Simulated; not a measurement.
The calculation used an electronic-structure code, DFT PBE, scalar-relativistic, plane waves, PAW. All cells share a 420 eV cutoff and Γ-centred k meshes spaced at most 0.3 Å⁻¹ (0.19 for metals, 2π included).

These are static lattice energies at zero pressure. Larger cells and other orderings weren't all tried, so the list isn't exhaustive. For metals, differences of a few meV/atom aren't resolved. No run is spin-polarised.

(1) Which of these relaxed structures of MgSiP2 is the lowest in energy?
A.

```cif
data_structure
_symmetry_space_group_name_H-M 'R-3m:H'
_symmetry_Int_Tables_number 166
_cell_length_a 3.5126
_cell_length_b 3.5126
_cell_length_c 18.8456
_cell_angle_alpha 90.000
_cell_angle_beta 90.000
_cell_angle_gamma 120.000
_cell_volume 201.37
loop_
_atom_site_label
_atom_site_type_symbol
_atom_site_symmetry_multiplicity
_atom_site_Wyckoff_symbol
_atom_site_fract_x
_atom_site_fract_y
_atom_site_fract_z
_atom_site_occupancy
Mg1 Mg 3 a 0.00000 0.00000 0.00000 1
Si1 Si 3 b 0.66667 0.33333 0.83333 1
P1 P 6 c 0.33333 0.66667 0.90423 1
```

B.

```cif
data_structure
_symmetry_space_group_name_H-M 'I-42d'
_symmetry_Int_Tables_number 122
_cell_length_a 5.7497
_cell_length_b 5.7497
_cell_length_c 10.2614
_cell_angle_alpha 90.000
_cell_angle_beta 90.000
_cell_angle_gamma 90.000
_cell_volume 339.24
loop_
_atom_site_label
_atom_site_type_symbol
_atom_site_symmetry_multiplicity
_atom_site_Wyckoff_symbol
_atom_site_fract_x
_atom_site_fract_y
_atom_site_fract_z
_atom_site_occupancy
Mg1 Mg 4 b 0.50000 0.50000 0.00000 1
Si1 Si 4 a 0.00000 0.00000 0.00000 1
P1 P 8 d 0.20778 0.25000 0.12500 1
```

Results:

(1) B. The I-42d (No. 122) one; the other lies 223 meV/atom higher.

Timing: 6 of the runs behind this (PBE cell relaxation; inputs of 2 to 8 atoms) took 8.6 s to 3.1 min of wall time each (median 79 s), on 1 to 2 threads of various Arm Neoverse and Intel Xeon processors (where recorded). Launch command of the longest: `dft run input.yaml --threads 1 --pin off --max-ram 2560MiB --backend cpu --events-out ev --progress --plain --runs-dir out`. Some hosts were shared with other jobs. The program was a development build.
